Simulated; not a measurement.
# KNiF3 (Pm-3m): a series of runs

The runs below take KNiF3 through relaxation of cell and atoms, with LDA, PBE.

Everything below comes from runs of the program. Logs are shortened: lines on timing, memory, paths and dates and some standing lists are left out, and cuts for length are marked.

## Step 1: The crystal as given

The structure is cubic, space group Pm-3m (No. 221). Conventional cell: a = 4.000 Å, b = 4.000 Å, c = 4.000 Å, α = 90.00°, β = 90.00°, γ = 90.00°. Ni (site symmetry m-3m) is surrounded by 6 F at 2.00 Å. K (site symmetry m-3m) has 12 F at 2.83 Å as nearest neighbours. F (site symmetry 4/mmm) is surrounded by 2 Ni at 2.00 Å.

## Step 2: Relaxation of cell and atoms, LDA, collinear spin, ferromagnetic start

Contents of input.yaml:

```yaml
crystal:
  lattice:
    - [4.0, 0.0, 0.0]
    - [0.0, 4.0, 0.0]
    - [0.0, 0.0, 4.0]
  atoms:
    - { symbol: Ni, position: [0.5, 0.5, 0.5], spin: 1.0 }
    - { symbol: K, position: [0.0, 0.0, 0.0] }
    - { symbol: F, position: [0.5, 0.0, 0.5] }
    - { symbol: F, position: [0.0, 0.5, 0.5] }
    - { symbol: F, position: [0.5, 0.5, 0.0] }
hamiltonian:
  xc: lda
  pseudopotentials: { kind: paw }
magnetization:
  spin_polarized: true
kpoints:
  mp_grid: { grid: [7, 7, 7] }
scf:
  occupations: { method: fermi_dirac, width: 0.05 }
output:
  forces: true
  stress: true
  eigenvalues: true
relax:
  f_tol: 0.01
  max_steps: 40
  cell: { stress_tol: 0.05 }
```

Potentials or basis: built-in PAW.

Command:

```bash
$ dft run input.yaml --threads 2 --pin off --max-ram 5632MiB --backend cpu --events-out ev --progress --plain --runs-dir out
```

What it wrote:

```text
Warning: RAYON_NUM_THREADS=2 ignored (pool sized by the plan → 2); use --threads N
Engine: dft, x86_64-unknown-linux-gnu
Pseudopotentials: kind: paw
Pseudopotential: Ni, paw, valence charge 18, recommended cutoff 420 eV (normal), Ni.paw
Pseudopotential: K, paw, valence charge 9, recommended cutoff 420 eV (normal), K.paw
Pseudopotential: F, paw, valence charge 7, recommended cutoff 420 eV (normal), F.paw
Functional definition: SPW92
  exchange = slater_x
  correlation = pw_c
Crystal: 5 atoms, lattice volume = 64.000 Å³
Basis set: ecut = 420 eV, 1237 PW (Γ)
Bands: 30, of which v1, the nominal top of the filled ones, is band 24 counted from 1 (23 counted from 0)
Symmetry: 48 space group operations
Space group: Pm-3m (ITA 221), of the structure as read, at distance tolerance 4.0e-5 Å
Magnetic group: BNS 221.92 (UNI 1594), of the structure as read, at distance tolerance 4.0e-5 Å
k-points: 20 of 343
Non-local potential: Ni, projectors of the file, l = 0: 3, l = 1: 2, l = 2: 3, l = 3: 1
Non-local potential: K, projectors of the file, l = 0: 3, l = 1: 2, l = 2: 2
Non-local potential: F, projectors of the file, l = 0: 2, l = 1: 2, l = 2: 1
PAW form: soft (Blöchl's): semilocal exchange-correlation on the pseudo side does not see the compensation charge
PAW frozen core: Ni, regenerated for the run's functional, and the local potential with it (the file was generated under x = pbe(κ = 0.804, μ = 0.2195149727645171), c = pbe(β = 0.06672455060314922))
PAW frozen core: K, regenerated for the run's functional, and the local potential with it (the file was generated under x = pbe(κ = 0.804, μ = 0.2195149727645171), c = pbe(β = 0.06672455060314922))
PAW frozen core: F, regenerated for the run's functional, and the local potential with it (the file was generated under x = pbe(κ = 0.804, μ = 0.2195149727645171), c = pbe(β = 0.06672455060314922))
PAW one-centre angular grid: Ni, 590 points (default); XC on 64 Gauss nodes
PAW one-centre angular grid: K, 110 points (default); XC on 64 Gauss nodes
PAW one-centre angular grid: F, 110 points (default); XC on 64 Gauss nodes
Initial density: superposition of atomic densities (chi_scale 0.1, normalization cell, long waves kept (reshape's long-wave potential 0.00 eV rms))
Starting moments: Σ|m| = 1 μB on 1 of 5 sites
Initial wavefunctions: pseudopotential atomic-orbital guess
Functional: x = slater, c = lda
SCF iter   1: F=—  HF=-9661.174492 eV  |F-HF|=—  |Δ(HF+E_count)|=         —  Δρ=2.31e-1 (↑1.64e-1 ↓2.31e-1)  dr2=7.43e1  dr2_m=1.03e0  M=0.302 μB ∫|m|=0.302 μB  β_m=0.30  ethr=3.10e-3  ⟨swp⟩=6.8  Hψ=5333  notcnv=0
Mixer restart at iter 1: flushing history
preconditioner: auto → Resta (q_TF=auto, 2.601 Å⁻¹)  ε∞=5.5  [insulator: Δε(μ)=0.191 eV  Ē_g=13.452 eV  σ=0.050 eV  W_gap=0.57  n_scr=18 (ndim 8)  ℏωp=28.6 eV  f_vac=0.014  D(μ)=2.36/eV (n_scr^D=18)  ε∞_Penn≈5.5]
spin=Collinear: Resta preconditioning applied to the charge; magnetization (m = ρ↑ − ρ↓) channel mixes plain (no charge-response kernel on spin).
SCF iter   2: F=—  HF=-9654.258009 eV  |F-HF|=—  |Δ(HF+E_count)|=    6.92e0  Δρ=4.13e-2 (↑2.84e-2 ↓4.13e-2)  dr2=2.10e0  dr2_m=5.99e-2  M=0.798 μB ∫|m|=0.802 μB  β_m=0.31  ethr=3.10e-3  ⟨swp⟩=3.8  Hψ=3181  notcnv=0  defer=43
SCF iter   3: F=—  HF=-9653.457611 eV  |F-HF|=—  |Δ(HF+E_count)|=   8.00e-1  Δρ=2.85e-2 (↑2.03e-2 ↓2.85e-2)  dr2=1.22e0  dr2_m=2.79e-2  M=0.799 μB ∫|m|=0.804 μB  β_m=0.51  ethr=3.10e-3  ⟨swp⟩=2.4  Hψ=1897  notcnv=0  defer=42
SCF iter   4: F=—  HF=-9653.041549 eV  |F-HF|=—  |Δ(HF+E_count)|=   4.16e-1  Δρ=1.07e-2 (↑7.33e-3 ↓1.07e-2)  dr2=1.14e-1  dr2_m=3.67e-3  M=0.838 μB ∫|m|=0.847 μB  β_m=0.58  ethr=2.55e-3  ⟨swp⟩=3.5  Hψ=2576  notcnv=0  defer=42
[... 131 lines left out ...]
Free energy (F): -9653.162432 eV
Harris-Foulkes:  -9653.162432 eV  (|F-HF|=7.28e-12)
Internal energy: -9653.149671 eV  (E = F + TS)
E sigma→0 (E₀):  -9653.156051 eV
Entropy (-TS):   -0.012760 eV (-2.552 meV/atom)
Fermi energy:    7.669466 eV
--- Per-component energies (eV) ---
  E_band       = -591.344818
  E_kinetic    = 1148.524921
  E_local      = -7000.705332  (includes V_loc(G=0)·N_el)
  E_nonlocal   = 890.318046
  E_hartree    = 2852.988858
  E_xc         = -449.853263
  E_vxc        = -573.717807  (∫ρ·V_xc dr)
  E_paw        = -2871.520995  (= ΣΔE_a)
  E_vpaw       = -761.748892  (= ΣTr[D̂ρ^β])
  E_aug_tail   = 0.006361  (compensation charges beyond the density's cutoff)
  E_ewald      = -4223.939644
  E_core_change = 1.031376  (= ΣΔE_core)
  E_smearing   = -0.012760  (= −TS)
  E_closure    = -0.000000  (closes the sum)
  Σ components = -9653.162432   (vs F -9653.162432, Δ=0.00e0)
--- Forces (eV/Å), atoms counted from 1 ---
  atom   1  Ni     0.00000000     0.00000000    -0.00000000
  atom   2  K     -0.00000000     0.00000000    -0.00000000
  atom   3  F      0.00000000     0.00000000    -0.00000000
  atom   4  F      0.00000000     0.00000000    -0.00000000
  atom   5  F      0.00000000     0.00000000     0.00000000
  max |Σ_I F_I| component: 1.99e-29 eV/Å
--- Stress (GPa, compression-positive) ---
       -0.021972      -0.000000      -0.000000
       -0.000000      -0.021972      -0.000000
       -0.000000      -0.000000      -0.021972
  P = ⅓ Tr σ = -0.0220 GPa (-0.220 kbar)
--- Band table (eV; the first three rows and the last of 40) ---
  k-point 0 ↑: bands = ["-95.6033", "-56.4231", "-56.4231", "-56.4231", "-20.7771", "-16.0610", "-15.3170", "-15.3170", "-4.4910", "-4.4910", "-4.4910", "1.1478", "1.1478", "1.1478", "3.3011", "3.3011", "3.3011", "3.5820", "3.5820", "3.5820", "5.4896", "5.4896", "5.5633", "5.5633", "5.5633", "11.1009", "14.2285", "14.2285", "16.9611", "16.9611"]
  k-point 1 ↑: bands = ["-95.6033", "-56.4232", "-56.4231", "-56.4231", "-20.7678", "-16.0358", "-15.3403", "-15.3148", "-4.4823", "-4.4753", "-4.4753", "0.9536", "1.1626", "1.1626", "3.1798", "3.1798", "3.2470", "3.2525", "3.5083", "3.5083", "5.4900", "5.5667", "5.7295", "5.7295", "5.8464", "11.4970", "14.4247", "14.4714", "16.9998", "16.9998"]
  k-point 2 ↑: bands = ["-95.6033", "-56.4235", "-56.4230", "-56.4230", "-20.7467", "-15.9751", "-15.3961", "-15.3101", "-4.4624", "-4.4393", "-4.4393", "0.5432", "1.2001", "1.2001", "2.7544", "2.8959", "2.8959", "3.1267", "3.4096", "3.4096", "5.4909", "5.5744", "6.0457", "6.0457", "6.3858", "12.5306", "14.8841", "14.9465", "17.0787", "17.0787"]
  k-point 19 ↓: bands = ["-94.0136", "-54.8841", "-54.8840", "-54.8840", "-20.6781", "-15.3801", "-15.3331", "-15.3331", "-4.7329", "-4.7329", "-4.7008", "-0.5810", "1.3052", "1.3052", "1.8827", "1.9596", "1.9596", "3.9983", "3.9983", "4.0376", "7.4297", "7.4359", "7.4359", "9.5100", "9.5100", "14.6946", "14.8446", "14.8446", "18.1743", "18.1743"]
--- Relaxed structure (6 steps of the walk, 6 accepted, 2 SCFs on fresh bases) ---
  F+E_penalty+E_count = -9653.16243165 eV   max|allowed force component| = 5.509e-30 eV/Å   (the final SCF, on the basis selected at the relaxed cell)
  cell:  # Å, volume = 59.4724 Å³
    - [3.9033598245710155, 1.4558497534934029e-34, -2.5679065925163143e-34]
    - [4.92884781299785e-35, 3.9033598245710155, 0.0]
    - [-7.703719777548943e-34, 0.0, 3.9033598245710155]
  atoms:
    - { symbol: Ni, position: [0.5, 0.5, 0.5] }
    - { symbol: K, position: [7.08431262883613e-37, -1.6300188316790715e-37, 4.639284371062834e-37] }
    - { symbol: F, position: [0.5, 3.071958569192475e-37, 0.5] }
    - { symbol: F, position: [-4.3885122546742337e-38, 0.5, 0.5] }
    - { symbol: F, position: [0.5, 0.5, -1.6300188332132729e-37] }
```

Run time: 35 s. Hardware: 2 threads of Intel Xeon at 2.70GHz, shared host; peak memory 0.41 GiB.

Results:

* Free energy: -9653.1624 eV
* Relaxed volume: 11.89 Å³/atom
* Relaxed cell: a = 3.903 Å, b = 3.903 Å, c = 3.903 Å, α = 90.00°, β = 90.00°, γ = 90.00°
* Space group after relaxing (to 0.05 Å): Pm-3m (No. 221)
* Energy gained by relaxing: 18.1 meV/atom
* Ionic steps: 8
* Pressure after relaxing: 0.0 GPa
* Band gap on the k mesh: none (metal or under the smearing width)
* Net moment: 1.53 μB per cell
* Absolute moment: 1.55 μB per cell
* Site moments: Ni +1.28; K -0.00; F +0.06 μB

The path:
```
step  energy change (eV)  largest force (eV/Å)  volume (Å³)
   1              0.0000                0.0000        64.00
   2             -0.0721                0.0000        61.84
   3             -0.1060                0.0000        58.82
   4             -0.1062                0.0000        59.66
   5             -0.1058                0.0000        59.75
   6             -0.0906                0.0000        59.75
   7             -0.0925                0.0000        59.47
   8             -0.0907                0.0000        59.47
```

Final structure:
```xyz
5
Lattice="3.9034 0.0000 0.0000 0.0000 3.9034 0.0000 0.0000 0.0000 3.9034" Properties=species:S:1:pos:R:3 pbc="T T T"
Ni    1.9517    1.9517    1.9517
K     0.0000    0.0000    0.0000
F     1.9517    0.0000    1.9517
F     0.0000    1.9517    1.9517
F     1.9517    1.9517    0.0000
```

Levels at points of the mesh, in eV from the Fermi level:
Spin up:
| k point | band 22 | band 23 | band 24 | band 25 | band 26 | band 27 | band 28 | band 29 |
| --- | --- | --- | --- | --- | --- | --- | --- | --- |
| (0.00, 0.00, 0.00) | -2.18 | -2.11 | -2.11 | -2.11 | 3.43 | 6.56 | 6.56 | 9.29 |
Spin down:
```tsv
k point	band 21	band 22	band 23	band 24	band 25	band 26
(0.00, 0.00, 0.00)	-1.19	-1.19	-1.19	-0.24	-0.24	3.55
```

Caveat: the plane-wave basis is chosen anew once the cell has moved, so the energies of steps on either side of that aren't comparable; the pressure holds a Pulay correction of +0.9 GPa for the finite cutoff; a cell with one magnetic atom can't hold antiferromagnetic order, which such compounds often take; semilocal functionals often make such compounds metallic where correlation or magnetic order opens a gap, which also shifts bond lengths; the PAW data sets come from PBE, with cores solved anew for the run's functional, which leaves a small shift of forces and pressure. Zero-point motion and thermal expansion aren't in these numbers.

## Step 3: Relaxation of cell and atoms, PBE, collinear spin, ferromagnetic start

input.yaml: that of step 2 with these lines changed.

```diff
@@ -12,3 +12,3 @@
 hamiltonian:
-  xc: lda
+  xc: pbe
   pseudopotentials: { kind: paw }
```

Potentials or basis: built-in PAW.

Command:

```bash
$ dft run input.yaml --threads 2 --pin off --max-ram 5632MiB --backend cpu --events-out ev --progress --plain --runs-dir out
```

Wall time 35 s (2 threads of Intel Xeon at 2.70GHz, shared host); peak memory 0.42 GiB.

It converged, with:

| Quantity | Value |
| --- | --- |
| Free energy | -9805.1134 eV |
| Relaxed volume | 13.58 Å³/atom |
| Relaxed cell | a = 4.080 Å, b = 4.080 Å, c = 4.080 Å, α = 90.00°, β = 90.00°, γ = 90.00° |
| Space group after relaxing (to 0.05 Å) | Pm-3m (No. 221) |
| Energy gained by relaxing | 11.7 meV/atom |
| Ionic steps | 8 |
| Pressure after relaxing | 0.0 GPa |
| Band gap on the k mesh | 0.87 eV, indirect (least direct gap 1.12 eV) |
| Net moment | 2.00 μB per cell |
| Absolute moment | 2.03 μB per cell |
| Site moments | Ni +1.69; K -0.00; F +0.08 μB |

The path:
| step | energy change (eV) | largest force (eV/Å) | volume (Å³) |
| --- | --- | --- | --- |
| 1 | 0.0000 | 0.0000 | 64.00 |
| 2 | -0.0369 | 0.0000 | 66.01 |
| 3 | -0.0413 | 0.0000 | 67.41 |
| 4 | -0.0410 | 0.0000 | 67.50 |
| 5 | -0.0579 | 0.0000 | 67.50 |
| 6 | -0.0572 | 0.0000 | 67.86 |
| 7 | -0.0570 | 0.0000 | 67.90 |
| 8 | -0.0585 | 0.0000 | 67.90 |

Final structure:
```
Ni K F
1.0
     4.07975    0.00000    0.00000
     0.00000    4.07975    0.00000
     0.00000    0.00000    4.07975
Ni K F
1 1 3
Direct
  0.50000 0.50000 0.50000
  0.00000 0.00000 0.00000
  0.50000 0.00000 0.50000
  0.00000 0.50000 0.50000
  0.50000 0.50000 0.00000
```

Levels at points of the mesh, in eV from the valence-band top:
Spin up:
```csv
k point,band 23,band 24,band 25,band 26,band 27,band 28
"(0.00, 0.00, 0.00)",-1.75,-1.75,-1.75,3.70,7.82,7.82
```
Spin down:
| k point | band 21 | band 22 | band 23 | band 24 | band 25 | band 26 |
| --- | --- | --- | --- | --- | --- | --- |
| (0.00, 0.00, 0.00) | -0.75 | -0.75 | -0.75 | 0.87 | 0.87 | 3.90 |

Caveat: odd divisions of the mesh miss points on the zone boundary, where band edges often lie, so the gap on the mesh can be too wide; the plane-wave basis is chosen anew once the cell has moved, so the energies of steps on either side of that aren't comparable; the pressure holds a Pulay correction of +0.5 GPa for the finite cutoff; a cell with one magnetic atom can't hold antiferromagnetic order, which such compounds often take.
